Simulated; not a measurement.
Relaxed bulk WC, space group P-6m2 (No. 187):

```
W C
1.0
     2.89841    0.00000    0.00000
    -1.44921    2.51010    0.00000
     0.00000    0.00000    2.82761
W C
1 1
Direct
  0.00000 0.00000 0.00000
  0.66667 0.33333 0.50000
```

These are results of DFT PBEsol, scalar-relativistic, plane waves, PAW, not measurements. Cutoff 420 eV, k spacing 0.19 to 0.25 Å⁻¹, dipole correction; no spin polarisation.

Slabs with different planes and terminations (top/bottom plane) are cut from it in 1×1 cells and relaxed. Each holds whole formula units counted by W and an excess Δn of C (negative: a deficit); ΔE is its energy over those formula units in the bulk and the excess in the standard state of C. The formation energy of WC is -0.473 eV a formula unit (uncorrected), so Δμ(C) runs from -0.473 eV to 0 if no other compound intervenes.

```csv
slab,A (Å²),Δn(C),ΔE (eV)
"(001) C/C, W4C5",7.28,+1.00,5.665
"(001) W/W, W4C3",7.28,-1.00,3.816
```

Problem. Work out each slab's surface energy at the C-rich and C-poor ends.

Solution. γ = [ΔE − Δn·Δμ(C)]/(2A) × 16.02 J/m² per eV/Å², the mean of both faces:

```csv
slab,C-rich (J/m²),C-poor (J/m²)
"(001) C/C, W4C5",6.23,6.75
"(001) W/W, W4C3",4.20,3.68
```

Problem. Does the lowest surface change with the conditions?

Solution. No: among these slabs (001) W/W, W4C3 is lowest at both ends, and since each γ is a straight line in Δμ, throughout the range.

Only the planes named were cut, so another facet can lie lower still. Reconstructions in larger cells weren't sought.

Timing: 8 of the runs behind this took 0.39 s to 2 min of wall time each (median 15 s), on 1 to 4 threads of AMD EPYC 9R45 (Zen 5) or Intel Xeon at 2.5 GHz (Skylake/Cascade Lake), where recorded. For example: PBEsol cell relaxation (2 atoms), 13 s on one thread; PBEsol relaxation (2 runs, 7 to 9 atoms), 80 s to 2 min each on one thread. Each time covers all that its run computed. Some hosts were shared with other jobs. The program was a development build.
